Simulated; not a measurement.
A relaxation computed with an electronic-structure code, from input to last step.

```yaml
crystal:
  lattice:
    - [4.0276507368, 0.0, 0.0]
    - [0.0, 4.0276507368, 0.0]
    - [0.0, 0.0, 5.6965496807]
  atoms:
    - { symbol: Zn, position: [0.5, 0.0, 0.7628273743] }
    - { symbol: Zn, position: [0.0, 0.5, 0.2371726257] }
    - { symbol: Se, position: [0.0, 0.0, 0.5] }
    - { symbol: S, position: [0.5, 0.5, 0.0] }
basis:
  ecutwfc: 420
kpoints:
  mp_grid: { grid: [8, 8, 6] }
hamiltonian:
  xc: pbe
scf:
  occupations: { method: gaussian, width: 0.02 }
output:
  forces: true
  stress: true
  eigenvalues: true
relax:
  adjacent_minimum: "off"
  f_tol: 0.01
  max_steps: 30
  cell: { stress_tol: 0.1, fix: [volume] }
```

```bash
dft run input.yaml --threads 1 --pin off --max-ram 2560MiB --backend cpu --events-out ev --progress --plain --runs-dir out
```

Method: DFT PBE, scalar-relativistic, plane waves, PAW.

The volume is held at 1.06 times that of the relaxed cell.

Of 3 frames 3 are shown, positions in Å and forces in eV/Å; the SCF threshold varies from step to step. Steps run on the plane waves of an earlier cell, with a Pulay correction in the pressure. The basis is chosen afresh for the last frame, the zero of the energies, and at times for earlier ones too; energy and pressure step there, also at an unchanged geometry.

```xyz
4
Lattice="4.0277 0.0000 0.0000 0.0000 4.0277 0.0000 0.0000 0.0000 5.6966" Properties=species:S:1:pos:R:3:forces:R:3 pbc="T T T" step=1 free_energy_over_end_meV_per_atom=0.01 pressure_GPa=-3.17
Zn    2.0138    0.0000    4.3455    0.0000    0.0000   -0.0167
Zn    0.0000    2.0138    1.3511    0.0000    0.0000    0.0167
Se    0.0000    0.0000    2.8483    0.0000    0.0000    0.0000
S     2.0138    2.0138    0.0000    0.0000    0.0000    0.0000
4
Lattice="4.0275 0.0000 0.0000 0.0000 4.0275 0.0000 0.0000 0.0000 5.6968" Properties=species:S:1:pos:R:3:forces:R:3 pbc="T T T" step=2 free_energy_over_end_meV_per_atom=0.00 pressure_GPa=-3.17
Zn    2.0138    0.0000    4.3442    0.0000    0.0000   -0.0042
Zn    0.0000    2.0138    1.3527    0.0000    0.0000    0.0042
Se    0.0000    0.0000    2.8484    0.0000    0.0000    0.0000
S     2.0138    2.0138    0.0000    0.0000    0.0000    0.0000
4
Lattice="4.0275 0.0000 0.0000 0.0000 4.0275 0.0000 0.0000 0.0000 5.6968" Properties=species:S:1:pos:R:3:forces:R:3 pbc="T T T" step=3 free_energy_over_end_meV_per_atom=0.00 pressure_GPa=-3.17
Zn    2.0138    0.0000    4.3442    0.0000    0.0000   -0.0042
Zn    0.0000    2.0138    1.3527    0.0000    0.0000    0.0042
Se    0.0000    0.0000    2.8484    0.0000    0.0000    0.0000
S     2.0138    2.0138    0.0000    0.0000    0.0000    0.0000
```

Time: 53 s on 1 thread of Arm Neoverse V1 (shared host), peak memory 0.41 GiB.